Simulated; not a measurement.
Runs of the program on BaS. The structure is cubic, space group Fm-3m (No. 225). The conventional cell has a = 6.388 Å, b = 6.388 Å, c = 6.388 Å, α = 90.00°, β = 90.00°, γ = 90.00°. Around Ba (site symmetry m-3m) lie 6 S at 3.19 Å. S (site symmetry m-3m) has 6 Ba at 3.19 Å as nearest neighbours.

| task | level | potentials or basis | spin | cell | k mesh | cutoff (eV) | smearing | gap on the mesh (eV) | pressure (GPa) | relaxed volume (Å³/atom) |
| --- | --- | --- | --- | --- | --- | --- | --- | --- | --- | --- |
| density of states | LDA | all-electron LAPW, relativistic spinors | SOC, no magnetisation | as given | 5 × 5 × 5 | 136 | tetrahedron | 2.07 | -2.5 | - |
| relaxation of cell and atoms | RPBE+D4 | all-electron LAPW, scalar-relativistic | off | relaxed | 7 × 7 × 7 | - | fermi-dirac 0.05 eV | 2.43 | 0.0 | 32.94 |
| relaxation of cell and atoms | RPBE+D3(BJ) | all-electron LAPW, scalar-relativistic | off | relaxed | 7 × 7 × 7 | - | fermi-dirac 0.05 eV | 1.82 | 0.0 | (a) |
| phonons | PBEsol | all-electron LAPW, scalar-relativistic | off | as given | 5 × 5 × 5 | 145 | fermi-dirac 0.05 eV | (b) | - | - |
| band structure | PBEsol | all-electron LAPW, scalar-relativistic | off | as given | 7 × 7 × 7 | 137 | fermi-dirac 0.05 eV | 2.14 | -1.2 | - |

Alike in all rows: basis error allowed 0.001 eV/atom.

Q: Estimate the missing entries.

A: (a) 25.97; (b) 2.19.

Caveats: an odd mesh through Γ misses points on the zone boundary, where band edges often lie (some runs); spin-orbit coupling is left out, which moves the levels of the heavy elements (some runs); the program warned that the printed levels may be off, so bands, gaps and densities of states are rough (some runs); with tetrahedron occupations forces and stress needn't match the slope of the energy (some runs); the volume moved by over 15 % (some runs); the volume moved by -20 % from the deposited cell, more than functionals usually miss (some runs).

A k mesh can miss the band edges, and rows without SOC leave out spin-orbit coupling on Ba.

Runs at the PBE level aren't shown here.

Timing: 5 timed runs behind this needed 6.5 to 20 s of wall time each (median 8.4 s), on one thread of various Arm Neoverse and Intel Xeon processors. For example: PBEsol band structure (2 atoms), 6.5 s; RPBE+D4 cell relaxation (2 atoms), 7.5 s; PBEsol phonon run, 8.4 s; RPBE+D3(BJ) cell relaxation (2 atoms), 12 s. Launch command: `dft run input.yaml --threads 1 --pin off --max-ram 3072MiB --backend cpu --events-out ev --progress --plain --runs-dir out`. Each time covers all that its run computed. The hosts were shared with other jobs. The program was a development build.
